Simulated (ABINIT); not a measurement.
# TaF3 (Pm-3m) in ABINIT: settings compared, part 2 of 3

ABINIT 10.8.3 (patched build). The steps go on from the part before.

## 3. Single point, PBEsol (cell relaxed)

run.abi reads:

```
# Pseudopotentials
pp_dirpath "./"
pseudos "Ta.upf, F.upf"

# Structure
acell 3*1.0
rprim
     7.6837964414     0.0000000000     0.0000000000
     0.0000000000     7.6837964414     0.0000000000
     0.0000000000     0.0000000000     7.6837964414
ntypat 2
znucl 73 9
natom 4
typat 1 2 2 2
xred
     0.0000000000     0.0000000000     0.0000000000
     0.0000000000     0.0000000000     0.5000000000
     0.0000000000     0.5000000000     0.0000000000
     0.5000000000     0.0000000000     0.0000000000
chkprim 0
chksymtnons 0
tolsym 1.0e-6

# Plane-wave basis
ecut 42.0

# k points
kptopt 1
ngkpt 5 5 5
nshiftk 1
shiftk 0.0 0.0 0.0

# Exchange and correlation
ixc -116133

# Bands and occupations
nband 21
occopt 3
tsmear 0.05 eV

# SCF cycle
nstep 100
tolvrs 1.0e-10

# Output
iomode 3
prtwf 0
prteig 0
prtebands 0
prtden 1
prtvha 1
prtvclmb 1
prtpot 1
prtelf 1
```

Potentials or basis: PseudoDojo NC SR PBEsol v0.4.1 standard.

Launch:

```sh
> abinit run.abi > log 2>&1
```

run.abo:

```text
.Version 10.8.3 of ABINIT
 Symmetries : space group Pm -3 m (#221); Bravais cP (primitive cubic)
================================================================================
 Values of the parameters that define the memory need of the present run
     intxc =       0    ionmov =       0      iscf =       7    lmnmax =       8
     lnmax =       8     mgfft =      48  mpssoang =       4    mqgrid =    3001
     natom =       4  nloc_mem =       1    nspden =       1   nspinor =       1
    nsppol =       1      nsym =      48    n1xccc =    2501    ntypat =       2
    occopt =       3   xclevel =       2
       mpw =        5930          nfft =      110592          nkpt =          10
================================================================================
================================================================================

--------------------------------------------------------------------------------
------------- Echo of variables that govern the present computation ------------
--------------------------------------------------------------------------------
 -outvars: echo values of preprocessed input variables --------
            acell      1.0000000000E+00  1.0000000000E+00  1.0000000000E+00 Bohr
              amu      1.80947900E+02  1.89984032E+01
          chkprim           0
      chksymtnons           0
             ecut      4.20000000E+01 Hartree
              ixc     -116133
         kptrlatt        5    0    0      0    5    0      0    0    5
          kptrlen      3.84189822E+01
            natom           4
            nband          21
            ngfft          48      48      48
             nkpt          10
            nstep         100
             nsym          48
           ntypat           2
           occopt           3
        prtebands           0
           prteig           0
           prtelf           1
           prtpot           1
         prtvclmb           1
           prtvha           1
            prtwf           0
            rprim      7.6837964414E+00  0.0000000000E+00  0.0000000000E+00
                       0.0000000000E+00  7.6837964414E+00  0.0000000000E+00
                       0.0000000000E+00  0.0000000000E+00  7.6837964414E+00
          spgroup         221
[... 170 lines left out ...]
    3     -0.00000000000000    -0.00000000000000    -0.00000000000000
    4     -0.00000000000000    -0.00000000000000    -0.00000000000000
 frms,max,avg= 0.0000000E+00 0.0000000E+00   0.000E+00  0.000E+00  0.000E+00 e/A
 length scales=  1.000000000000  1.000000000000  1.000000000000 bohr
              =  0.529177210544  0.529177210544  0.529177210544 angstroms
 Fermi (or HOMO) energy (hartree) =   0.21802   Average Vxc (hartree)=  -0.32129
 Eigenvalues (hartree) for nkpt=  10  k points:
 kpt#   1, nband= 21, wtk=  0.00800, kpt=  0.0000  0.0000  0.0000 (reduced coord)
  -2.36200   -1.13573   -1.13573   -1.13573   -0.80233   -0.79160   -0.79160   -0.12870
  -0.12870   -0.12870   -0.08878   -0.08878   -0.08878   -0.08643   -0.08643   -0.08643
   0.18314    0.18314    0.18314    0.21469    0.29177
      occupation numbers for kpt#   1
   2.00000    2.00000    2.00000    2.00000    2.00000    2.00000    2.00000    2.00000
   2.00000    2.00000    2.00000    2.00000    2.00000    2.00000    2.00000    2.00000
   2.00000    2.00000    2.00000    1.71949    0.00000
 prteigrs : prtvol=0 or 1, do not print more k-points.

--- !EnergyTerms
iteration_state     : {dtset: 1, }
comment             : Components of total free energy in Hartree
kinetic             :  6.57135104373073E+01
hartree             :  4.82846741849592E+01
xc                  : -3.09318136623449E+01
Ewald energy        : -7.28953702008121E+01
psp_core            :  2.72824283559657E+00
local_psp           : -1.48368602775156E+02
non_local_psp       : -3.38251925610064E+00
internal            : -1.38851878436550E+02
'-kT*entropy'       : -9.05834743069690E-04
total_energy        : -1.38852784271293E+02
total_energy_eV     : -3.77837674413604E+03
band_energy         : -1.80451665746376E+01
...

 Cartesian components of stress tensor (hartree/bohr^3)
  sigma(1 1)=  3.85375599E-07  sigma(3 2)=  0.00000000E+00
  sigma(2 2)=  3.85375599E-07  sigma(3 1)=  0.00000000E+00
  sigma(3 3)=  3.85375599E-07  sigma(2 1)=  0.00000000E+00

-Cartesian components of stress tensor (GPa)         [Pressure= -1.1338E-02 GPa]
- sigma(1 1)=  1.13381416E-02  sigma(3 2)=  0.00000000E+00
- sigma(2 2)=  1.13381416E-02  sigma(3 1)=  0.00000000E+00
- sigma(3 3)=  1.13381416E-02  sigma(2 1)=  0.00000000E+00

== END DATASET(S) ==============================================================
================================================================================

 -outvars: echo values of variables after computation  --------
            acell      1.0000000000E+00  1.0000000000E+00  1.0000000000E+00 Bohr
           etotal     -1.3885278427E+02
            fcart     -0.0000000000E+00 -0.0000000000E+00 -0.0000000000E+00
                      -0.0000000000E+00 -0.0000000000E+00 -0.0000000000E+00
                      -0.0000000000E+00 -0.0000000000E+00 -0.0000000000E+00
                      -0.0000000000E+00 -0.0000000000E+00 -0.0000000000E+00
            rprim      7.6837964414E+00  0.0000000000E+00  0.0000000000E+00
                       0.0000000000E+00  7.6837964414E+00  0.0000000000E+00
                       0.0000000000E+00  0.0000000000E+00  7.6837964414E+00
           strten      3.8537559936E-07  3.8537559935E-07  3.8537559936E-07
                       0.0000000000E+00  0.0000000000E+00  0.0000000000E+00
           xangst      0.0000000000E+00  0.0000000000E+00  0.0000000000E+00
                       0.0000000000E+00  0.0000000000E+00  2.0330449836E+00
                       0.0000000000E+00  2.0330449836E+00  0.0000000000E+00
                       2.0330449836E+00  0.0000000000E+00  0.0000000000E+00
             xred      0.0000000000E+00  0.0000000000E+00  0.0000000000E+00
                       0.0000000000E+00  0.0000000000E+00  5.0000000000E-01
                       0.0000000000E+00  5.0000000000E-01  0.0000000000E+00
                       5.0000000000E-01  0.0000000000E+00  0.0000000000E+00
 Calculation completed.
```

What came out:

```
Free energy                                           : -3778.3767 eV
Pressure                                              : 0.0 GPa
Band gap on the k mesh                                : none (metal or under the smearing width)
Valence electrons inside the program's atomic spheres : Ta 9.31; F 7.14
```

Levels at points of the mesh, in eV from the Fermi level:
```tsv
k point	band 15	band 16	band 17	band 18	band 19	band 20
(0.00, 0.00, 0.00)	-8.28	-8.28	-0.95	-0.95	-0.95	-0.09
```

(Part 2 of 3 ends here.)
